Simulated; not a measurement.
A run of the program:

Contents of input.yaml:

```yaml
crystal:
  lattice:
    - [0.0, 2.838190747, 2.838190747]
    - [2.838190747, 0.0, 2.838190747]
    - [2.838190747, 2.838190747, 0.0]
  atoms:
    - { symbol: Lu, position: [0.5, 0.5, 0.5] }
    - { symbol: As, position: [0.0, 0.0, 0.0] }
hamiltonian:
  xc: pbe
  pseudopotentials: { kind: paw }
kpoints:
  mp_grid: { grid: [8, 8, 8] }
  band_path:
    path:
      - [[0.0, 0.0, 0.0], [0.5, 0.0, 0.5], [0.5, 0.25, 0.75], [0.375, 0.375, 0.75], [0.0, 0.0, 0.0], [0.5, 0.5, 0.5], [0.625, 0.25, 0.625], [0.5, 0.25, 0.75], [0.5, 0.5, 0.5], [0.375, 0.375, 0.75]]
      - [[0.625, 0.25, 0.625], [0.5, 0.0, 0.5]]
    npoints: 14
scf:
  occupations: { method: fermi_dirac, width: 0.05 }
  n_extra_bands: 6
output:
  forces: true
  stress: true
  eigenvalues: true
  fatbands: false
```

Potentials or basis: built-in PAW.

The run is started by

```sh
$ dft run input.yaml --threads 2 --pin off --max-ram 5632MiB --backend cpu --events-out ev --progress --plain --runs-dir out
```

Hardware: 2 threads of Arm Neoverse V1, on a shared host.

How long does it take, and how much memory?

Wall time 3 s on 2 threads of Arm Neoverse V1 (shared host), peak memory 0.35 GiB. Counts: scf iterations 6, plane waves 893, k points 29, bands 26.
